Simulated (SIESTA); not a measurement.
## CrN under changes of volume

One of the cells (10.646 Å³/atom); the others are scaled copies at fixed shape and fractional positions:

```
Cr N
1.0
     0.00000    2.19986    2.19986
     2.19986    0.00000    2.19986
     2.19986    2.19986    0.00000
Cr N
1 1
Direct
  0.75000 0.75000 0.75000
  0.00000 0.00000 0.00000
```

The cell comes from a database or a generator and needn't be the stable form of this composition.

```yaml
Program: SIESTA 5.4.2
Functional: LDA
Potentials_or_basis: PseudoDojo 0.4 standard (LDA files)
Basis: DZP (energy shift 0.003 Ry; two zetas on semicore shells)
Grid_cutoff: 800 Ry
Energy_shift: 0.003 Ry
k_mesh: 8 × 8 × 8
Occupations: fermi-dirac, width 0.05 eV
Spin: collinear spin, ferromagnetic start
Starting_moments: "[3.0, 0.0] μB"
```

```tsv
volume (Å³/atom)	energy over the lowest point (meV/atom)	pressure (GPa)	moment (μB per cell)
10.007	0.00	-4.2	1.44
10.220	8.05	-8.6	1.55
10.433	?	?	?
10.646	41.87	-16.4	1.69
10.859	65.96	-19.4	1.78
11.072	93.47	-22.0	1.88
11.285	124.10	-24.6	1.95
```

**Question.** What does the run at 10.433 Å³/atom give?

**Answer.** Energy over the lowest point 22.22 meV/atom; pressure -12.9 GPa; moment 1.62 μB per cell.

Worked out: A Birch-Murnaghan fit of order 3 (a polynomial in V^(-2/3)) to the other rows has its minimum at 9.88 Å³/atom, just outside them, with B0 = V·E''(V) = 286 GPa and B' = 6.8. It gives 22.34 meV/atom at 10.433 Å³/atom, against the run's 22.22, and -dE/dV = -12.9 GPa, against -12.9. A parabola through the other rows of the moment, of slope 0.395 μB per Å³/atom there, gives 1.62 μB, against the run's 1.62.

Energies are extrapolated to zero smearing.

Caveats: the basis of atomic orbitals isn't converged, which shifts pressures, moduli and gaps; a cell with one magnetic atom can't hold antiferromagnetic order, which such compounds often take.

Run times: 7 timed runs behind this (LDA single point; inputs of 2 atoms) took 2.2 to 2.8 min of wall time each (median 2.5 min), on one thread of Arm Neoverse V1. Launch command of the longest: `siesta < CrN.fdf > CrN.out 2>&1`. The hosts were shared, so the times are rough.
